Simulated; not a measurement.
TiSeS, 3 atoms in the cell. It takes space group P3m1 (No. 156, trigonal). The conventional cell has a = 3.488 Å, b = 3.488 Å, c = 6.182 Å, α = 90.00°, β = 90.00°, γ = 120.00°. Se (site symmetry 3m) is surrounded by 3 Ti at 2.57 Å. Around Ti (site symmetry 3m) lie 3 S at 2.41 Å and 3 Se at 2.57 Å. S (site symmetry 3m) has 3 Ti at 2.41 Å as nearest neighbours. The cell comes from a database or a generator and needn't be the stable form of this composition.

- Program: an electronic-structure code
- Task: relaxation of cell and atoms
- Functional: r2SCAN
- Potentials or basis: built-in PAW
- Cutoff: 500 eV (not typed: the program's choice for these potentials)
- k mesh: 9 × 9 × 5
- Occupations: fermi-dirac, width 0.05 eV
- Spin: no spin polarisation

Potentials or basis: built-in PAW.

The run is started by

```sh
$ dft run input.yaml --threads 2 --pin off --max-ram 5632MiB --backend cpu --events-out ev --progress --plain --runs-dir out
```

Hardware: 2 threads of Intel(R) Xeon(R) Processor @ 2.50GHz (Skylake/Cascade Lake), with other jobs on the host.

Estimate the wall time of this run.

Wall time 63 s on 2 threads of Intel(R) Xeon(R) Processor @ 2.50GHz (Skylake/Cascade Lake), with other jobs on the host, peak memory 0.61 GiB. Counts: scf iterations 26, plane waves 1643, k points 50, bands 21, ion steps 4.
